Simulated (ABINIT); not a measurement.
The system is BeSe.

```
Se Be
1.0
     0.00000    2.53500    2.53500
     2.53500    0.00000    2.53500
     2.53500    2.53500    0.00000
Se Be
1 1
Direct
  0.75000 0.75000 0.75000
  0.00000 0.00000 0.00000
```

Base run:

| Quantity | Value |
| --- | --- |
| Program | ABINIT 10.8.3 (patched build) |
| Functional | PBEsol |
| Potentials or basis | JTH PAW PBE v2.0 |
| Cutoff | 517 eV |
| k mesh | 9 × 9 × 9 |
| Occupations | fermi-dirac, width 0.05 eV |
| Spin | no spin polarisation |

Its results: band gap on the k mesh 2.46 eV, indirect (least direct gap 4.56 eV); pressure 3.0 GPa.

Q: The run is repeated on the same cell with these changes: functional from PBEsol to PBE. What comes out?

A: Band gap on the k mesh 2.61 eV, indirect (least direct gap 4.71 eV); pressure 5.4 GPa.

PBE binds less tightly than PBEsol, so the same cell stands under more pressure.

Caveats: the mesh misses the band edges, which the band path finds closer together; the PAW data sets were made with another functional, which shifts forces and pressure a little (some runs).

Wall time of the runs with 2 atoms in the input: PBE band structure, 31 s; PBEsol band structure, 33 s. They ran on one thread of Arm Neoverse V2. Launch command: `abinit run.abi > log 2>&1`. This isn't a like-for-like benchmark. The hosts were shared with other jobs, which can slow a run.
